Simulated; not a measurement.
LDA, PBE, PBEsol and r²SCAN on Nb

```yaml
crystal:
  lattice:
    - [-1.66395, 1.66395, 1.66395]
    - [1.66395, -1.66395, 1.66395]
    - [1.66395, 1.66395, -1.66395]
  atoms:
    - { symbol: Nb, position: [0.00000, 0.00000, 0.00000] }
```

The cell is COD entry 4111969, as deposited and not checked against the literature; nothing was relaxed. It differs from other determinations.

One fixed cell is solved with several functionals by LAPW (all electrons), scalar-relativistically. A positive pressure means that the functional wants a larger cell.

Sampling and basis: a Γ-centred 15×15×15 k mesh, Fermi–Dirac smearing of 0.03 eV, basis error target 1 meV/atom, no spin polarisation.

(1) Order the settings by the pressure that they give at this fixed cell, lowest first.
A. LDA
B. r²SCAN
C. PBE
D. PBEsol

Results:

(1) A (-12.06 GPa), D (-8.30 GPa), B (-3.57 GPa), C (-2.49 GPa).

Time and hardware: 4 timed runs behind this needed 6 to 8.2 s of wall time each, on one thread (processor not recorded). The program was a development build.
